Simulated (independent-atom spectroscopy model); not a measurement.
Simulated microprobe data: single-scattering Monte Carlo (8000 tracks, Dirac elastic cross sections, Joy-Luo stopping), k-ratios against notional pure-element standards, absorption on the way out, no fluorescence or Coster-Kronig feeding. H to Be give no line.

**Question.** At 20 keV and take-off angle 52.5° a compound of density 8.984 g/cm³ gives the k-ratios Ce Lα 0.501, Ni Kα 0.473. It holds only these elements. What is its simplest formula?

**Answer.** The composition follows by iterating the matrix correction: CeNi₂, with mass fractions Ce 54.4 %, Ni 45.6 %. The matrix corrections, mass fraction over k-ratio, are Ce 1.09, Ni 0.96; the escaping fractions of the generated X-rays are Ce 0.93, Ni 0.93.

Run: 0.76 s of CPU time on 1 thread of Intel(R) Xeon(R) Processor @ 2.60GHz (shared host), peak memory 0.87 GiB. The time includes the standards where they had not yet been cached.
